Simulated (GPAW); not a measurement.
The system is Te.

```
Te
1.0
     4.45400    0.00000    0.00000
    -2.22700    3.85728    0.00000
     0.00000    0.00000    5.92400
Te
3
Direct
  0.73100 0.73100 0.00000
  0.26900 0.00000 0.33333
  0.00000 0.26900 0.66667
```

```yaml
Program: GPAW 26.7.0
Task: relaxation of cell and atoms
Functional: BP86
Potentials_or_basis: PAW data sets generated in the run's folder for this functional
Cutoff: 600 eV
Basis: pw
k_mesh: 5 × 5 × 3
Occupations: fermi-dirac, width 0.05 eV
Spin: no spin polarisation
```

At the start: pressure 1.7 GPa; volume 33.93 Å³/atom.

**Question.** How do energy, volume and symmetry change on relaxing?

**Answer.** Over 14 steps the energy falls by 7.9 meV/atom and the volume is 35.83 Å³/atom (+5.6 %); space group P3_121 (No. 152, to 0.05 Å).

The path:
| step | energy change (eV) | largest force (eV/Å) | pressure (GPa) | volume (Å³) |
| --- | --- | --- | --- | --- |
| 1 | 0.0000 | 0.1312 | 1.66 | 101.78 |
| 2 | -0.0055 | 0.0943 | 1.36 | 102.29 |
| 3 | -0.0167 | 0.0496 | 0.16 | 104.56 |
| 4 | -0.0170 | 0.0563 | 0.08 | 104.75 |
| 5 | -0.0186 | 0.0716 | -0.14 | 105.61 |
| 6 | -0.0205 | 0.0696 | -0.29 | 106.61 |
| 7 | -0.0228 | 0.0366 | -0.27 | 107.74 |
| 8 | -0.0235 | 0.0000 | -0.12 | 107.99 |
| 9 | -0.0236 | 0.0104 | -0.04 | 107.80 |
| 10 | -0.0236 | 0.0127 | 0.00 | 107.62 |
| 11 | -0.0236 | 0.0125 | 0.02 | 107.53 |
| 12 | -0.0236 | 0.0097 | 0.04 | 107.39 |
| 13 | -0.0237 | 0.0050 | 0.04 | 107.38 |
| 14 | -0.0237 | 0.0008 | 0.02 | 107.49 |

Final structure:
```
Te
1.0
     4.58211    0.00000    0.00000
    -2.29106    3.96822    0.00000
     0.00000    0.00000    5.91163
Te
3
Cartesian
  1.6863 2.9207 0.0000
  1.2096 0.0000 1.9705
  -0.6048 1.0475 3.9411
```

Caveat: the real-space grid changes only in steps as the cell moves.

Time and hardware: the BP86 cell relaxation behind this (3 atoms in its input) took 6.8 min of wall time on one thread of Arm Neoverse V1. The host was shared, so the time is rough.
